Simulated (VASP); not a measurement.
Ta2O5:

```
Ta O
1.0
     3.67700    0.00000    0.00000
     0.00000    3.89700    0.00000
     0.00000    0.00000    6.21700
Ta O
2 5
Direct
  0.50000 0.00000 0.50000
  0.00000 0.00000 0.00000
  0.00000 0.00000 0.31900
  0.00000 0.00000 0.68100
  0.50000 0.50000 0.50000
  0.50000 0.00000 0.00000
  0.00000 0.50000 0.00000
```

```yaml
Program: VASP 6.6.1
Task: relaxation of cell and atoms
Functional: LDA
Potentials_or_basis: VASP PAW LDA potentials, release 64 (Ta_pv, O)
Cutoff: 600 eV
k_mesh: 8 × 8 × 5
Occupations: fermi-dirac, width 0.05 eV
Spin: no spin polarisation
```

At the start: pressure -1.2 GPa; volume 12.73 Å³/atom.

Task: How do energy, volume and symmetry change on relaxing?

Result: Over 9 steps the energy falls by 14.5 meV/atom and the volume is 12.79 Å³/atom (+0.5 %); space group Pmmm (No. 47, to 0.05 Å).

Step by step:
```tsv
step	energy change (eV)	largest force (eV/Å)	pressure (GPa)	volume (Å³)
1	0.0000	0.8142	-1.23	89.09
2	0.1021	1.0198	7.91	87.72
3	-0.0881	0.0344	1.71	88.56
4	-0.0982	0.2106	-1.39	90.00
5	-0.0999	0.1660	-0.56	89.60
6	-0.1008	0.0314	0.60	89.42
7	-0.1016	0.0486	0.12	89.49
8	-0.1017	0.0298	-0.13	89.58
9	-0.1017	0.0028	-0.03	89.54
```

Final structure:
```xyz
7
Lattice="3.6568 0.0000 0.0000 0.0000 3.8447 0.0000 0.0000 0.0000 6.3688" Properties=species:S:1:pos:R:3 pbc="T T T"
Ta    1.8284    0.0000    3.1844
Ta    0.0000    0.0000    0.0000
O     0.0000    0.0000    2.0445
O     0.0000    0.0000    4.3243
O     1.8284    1.9224    3.1844
O     1.8284    0.0000    0.0000
O     0.0000    1.9224    0.0000
```

Run time: the LDA cell relaxation behind this (7 atoms in its input) needed 15 min of wall time on one MPI rank of Intel Xeon Platinum 8488C (Sapphire Rapids). Launch command: `mpirun -np 1 vasp_std > vasp.out`. The host was shared, so the time is rough.
